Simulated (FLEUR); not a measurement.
Runs of FLEUR MaX-R8.1 (later development tree) on PbO (Litharge). It takes space group P4/nmm (No. 129, tetragonal). The conventional cell has a = 3.990 Å, b = 3.990 Å, c = 5.010 Å, α = 90.00°, β = 90.00°, γ = 90.00°. Pb (site symmetry 4mm) is surrounded by 4 O at 2.33 Å. O (site symmetry -4m2) has 4 Pb at 2.33 Å as nearest neighbours. 

```tsv
task	level	spin	k mesh	gmax	muffin-tin radii	max iterations	mixing factor	mixer	kmax	gap on the mesh (eV)	V0 of scaled cells (Å³/atom)	B0 (GPa)
equation of state	LDA	off	7 × 7 × 6	14.3 1/bohr	Pb 2.4, O 1.56 bohr	-	-	-	4.62 1/bohr	-	19.10	92
single point	PBE	off	7 × 7 × 6	13.9 1/bohr	Pb 2.4, O 1.56 bohr	60	0.05	Anderson	4.49 1/bohr	1.41	-	-
band structure	LDA	off	7 × 7 × 6	13.9 1/bohr	Pb 2.47, O 1.61 bohr	60	0.05	Anderson	4.47 1/bohr	(a)	-	-
equation of state	PBE	off	7 × 7 × 6	13.9 1/bohr	Pb 2.4, O 1.56 bohr	-	-	-	4.49 1/bohr	-	(b)	73
```

Alike in all rows: potentials or basis all-electron, FLAPW; cell as given; smearing fermi-dirac 0.05 eV.

Question: Estimate the missing entries.

Answer: (a) 1.39; (b) 20.70.

Caveats: the cell was scaled at fixed shape and fractional positions, which overstates the stiffness of a crystal with free parameters, most of all of layers and chains (some runs); spin-orbit coupling is left out, which as a rule narrows the gap of such compounds by several tenths of an eV (some runs); an odd mesh through Γ misses points on the zone boundary, where band edges often lie (some runs); the mesh misses the band edges, which the band path finds closer together (some runs).

A k mesh can miss the band edges, and the runs leave out spin-orbit coupling on Pb.

Not every run made on this cell is shown here.

Wall-clock times with 4 atoms in the input, where recorded: LDA band structure, 3.4 min; PBE single point, 4.4 min. They ran on one thread of Arm Neoverse V2. Launch command of the longer: `inpgen -f crystal.txt -profile fastHighL; fleur_MPI`. Each time covers all that its run computed. The hosts were shared, so the times are rough.
